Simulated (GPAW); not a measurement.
CaHCl:

```xyz
6
Lattice="3.8510 0.0000 0.0000 0.0000 3.8510 0.0000 0.0000 0.0000 6.8610" Properties=species:S:1:pos:R:3 pbc="T T T"
Ca    1.9255    0.0000    5.8593
Ca    0.0000    1.9255    1.0017
Cl    1.9255    0.0000    2.0926
Cl    0.0000    1.9255    4.7684
H     1.9255    1.9255    0.0000
H     0.0000    0.0000    0.0000
```

- Program: GPAW 26.7.0
- Task: single point
- Functional: PBE
- Potentials or basis: GPAW PAW data sets (gpaw-data 1.2.1)
- Cutoff: 600 eV
- Basis: pw
- k mesh: 7 × 7 × 4
- Occupations: fermi-dirac, width 0.05 eV
- Spin: no spin polarisation

On this cell: pressure 4.2 GPa; largest force 1.169 eV/Å; band gap on the k mesh 4.35 eV, direct.

The same run follows on a disturbed copy (atoms moved at random, drawn with an rms of 0.05 Å):

```
CELL_PARAMETERS angstrom
3.85100 0.00000 0.00000
0.00000 3.85100 0.00000
0.00000 0.00000 6.86100
ATOMIC_POSITIONS crystal
Ca 0.50288 0.00441 0.85585
Ca 0.99654 0.49444 0.15315
Cl 0.49707 0.00394 0.30747
Cl 0.00280 0.50629 0.69580
H 0.50514 0.49754 0.00261
H 0.99772 0.99650 0.00326
```

**Question.** What does the disturbed cell give?

**Answer.** The energy moves by -6.4 meV/atom; pressure 4.0 GPa; largest force 1.135 eV/Å; band gap on the k mesh 4.29 eV, direct.

Forces in eV/Å, atoms in the order of the input:
```
Ca  -0.091 -0.139 -1.123
Ca   0.133  0.120  1.033
Cl   0.009 -0.056  0.494
Cl  -0.001 -0.045 -0.440
H   -0.112  0.097  0.025
H    0.062  0.023  0.011
```

Stress tensor (GPa, compression positive):
```
3.05 0.00 0.32
0.00 3.05 0.35
0.32 0.35 5.76
```

Caveats: an odd mesh through Γ misses points on the zone boundary, where band edges often lie; forces of over 1 eV/Å show positions far from the minimum, so gaps and moduli don't describe the material at rest (some runs).

Timing: of two timed runs behind this (PBE single point; inputs of 6 atoms), the shorter needed 59 s of wall time and the longer 3.1 min, on one thread of Arm Neoverse V2. The hosts were shared, so the times are rough.
